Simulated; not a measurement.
Calculated electric field gradients for AlPO4

The cell is a computed structure from the Materials Project (it need not be an observed phase).

```cif
data_AlPO4
_symmetry_space_group_name_H-M 'P6_422'
_symmetry_Int_Tables_number 181
_cell_length_a 5.1133
_cell_length_b 5.1133
_cell_length_c 11.2544
_cell_angle_alpha 90.000
_cell_angle_beta 90.000
_cell_angle_gamma 120.000
loop_
_atom_site_label
_atom_site_type_symbol
_atom_site_symmetry_multiplicity
_atom_site_Wyckoff_symbol
_atom_site_fract_x
_atom_site_fract_y
_atom_site_fract_z
Al Al 3 d 0.5000 0.5000 0.1667
P P 3 c 0.5000 0.0000 0.0000
O O 12 k 0.7731 0.5791 0.7440
```

One atom of each set is listed.

Method: Kohn–Sham DFT, r2SCAN, plane waves and PAW, scalar-relativistic, 500 eV cutoff, Γ-centred 5×5×2 k-points, Fermi–Dirac smearing 0.02 eV.

V_zz is the principal component of the electric field gradient with the largest magnitude, η = (V_xx − V_yy)/V_zz and C_Q = eQV_zz/h.

Al-27: I = 5/2, Q = 146.6 mb; ¹⁷O: I = 5/2, Q = -25.58 mb. Quadrupole moments are those of Pyykkö's year-2017 table.

(1) Give the quadrupolar parameters of the distinct sites.

Answers

(1) 

```tsv
site	atoms	first shell	V_xx, V_yy, V_zz (10²¹ V/m²)	η	C_Q (MHz)
Al	3	4 O at 1.73 Å	-0.29, -0.90, 1.18	0.51	4.19
P	3	4 O at 1.52 Å	-0.15, -0.53, 0.68	0.55	–
O	12	1 P at 1.52 Å, 1 Al at 1.73 Å, angle 155°	-5.13, -5.62, 10.75	0.05	-6.65
```

At O V_zz points along the shorter of its two bonds, to P (within 5°).

P has no stable isotope with a ground-state quadrupole moment in the table, so no C_Q is given.

With these PAW files V_zz is typically within 2 to 3 % of all-electron values, but misses above 10 % occur on Al.

Timing: the run behind this (18 atoms in its input) took 23 s on one thread of AMD EPYC 9R14 (Zen 4). Launch command: `dft run input.yaml --threads 1 --pin off --max-ram 2560MiB --backend cpu --events-out ev --progress --plain --runs-dir out`. The host was shared, so the time is rough. The program was a development build.
